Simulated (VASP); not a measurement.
Values are calculated unless marked as measured or tabulated.
# Does it matter? PREC in transport in the constant relaxation-time approximation

In 14 series on 14 materials only this choice changed; each option is compared with the first row's run of the same material. Wanted: conductivity at 300 K within 3 %; Seebeck coefficient at 300 K within 1.5 uV/K.

| PREC | Runs | Within half of the tolerance | Further off | No result | Median time against the first row |
|---|---|---|---|---|---|
| Accurate | 14 | 14 | 0 | 0 | 1 |
| Normal | 14 | 14 | 0 | 0 | 0.56 |

Times are compared on one kind of processor with the same number of cores, for runs of at least five seconds.

«Normal» saves the most among those that agree in at least nine runs of ten: its median run takes 0.56 of the first row's time. All of them give the same answer within the tolerance, so only the time decides.

Materials: Ag, Al₂Pt, CoO, Cr, Cs, Fe, FeO, HfN, MnO, NiO, NiSi₂, Pd, Rh, Sn.

Timing: 14 timed runs behind this took 7.1 to 97 min of wall time each (median 32 min), on 4 MPI ranks of various AMD EPYC and Intel Xeon processors. Launch command: `mpirun -np 4 vasp_std > vasp.out`. The hosts were shared with other jobs.
